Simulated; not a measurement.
Crystal: MgNi3C.

```xyz
5
Lattice="3.8089 0.0000 0.0000 0.0000 3.8089 0.0000 0.0000 0.0000 3.8089" Properties=species:S:1:pos:R:3 pbc="T T T"
Ni    1.9044    1.9044    0.0000
Ni    1.9044    0.0000    1.9044
Ni    0.0000    1.9044    1.9044
Mg    0.0000    0.0000    0.0000
C     1.9044    1.9044    1.9044
```

```yaml
Program: an electronic-structure code
Task: relaxation of cell and atoms
Functional: PBEsol
Potentials_or_basis: built-in PAW
Cutoff: "420 eV (not typed: the program's choice for these potentials)"
k_mesh: 7 × 7 × 7
Occupations: fermi-dirac, width 0.05 eV
Spin: collinear spin, ferromagnetic start
Starting_moments: "[1.0, 1.0, 1.0, 0.0, 0.0] μB"
```

At the start: volume 11.05 Å³/atom.

Task: Where does the relaxation end?

Result: It ends after 5 steps and the volume is 10.74 Å³/atom (-2.9 %); space group Pm-3m (No. 221, to 0.05 Å); moment 0.00 μB per cell.

The path:
```csv
step,energy change (eV),largest force (eV/Å),volume (Å³)
1,0.0000,0.0000,55.26
2,-0.0213,0.0000,54.43
3,-0.0282,0.0000,53.64
4,-0.0282,0.0000,53.68
5,-0.0269,0.0000,53.68
```

Final structure:
```
CELL_PARAMETERS angstrom
3.77219 0.00000 0.00000
0.00000 3.77219 0.00000
0.00000 0.00000 3.77219
ATOMIC_POSITIONS crystal
Ni 0.50000 0.50000 0.00000
Ni 0.50000 0.00000 0.50000
Ni 0.00000 0.50000 0.50000
Mg 0.00000 0.00000 0.00000
C 0.50000 0.50000 0.50000
```

Caveat: the plane-wave basis is chosen anew once the cell has moved, so the energies of steps on either side of that aren't comparable; the PAW data sets come from PBE, with cores solved anew for the run's functional, which leaves a small shift of forces and pressure; the starting moments weren't kept.

Timing: the PBEsol cell relaxation behind this (5 atoms in its input) needed 19 s (wall time) on 2 threads of AMD EPYC 7R43 (Zen 3), with a peak memory of 0.45 GiB. Command: `dft run input.yaml --threads 2 --pin off --max-ram 5632MiB --backend cpu --events-out ev --progress --plain --runs-dir out`. The host was shared, and the program was a development build.
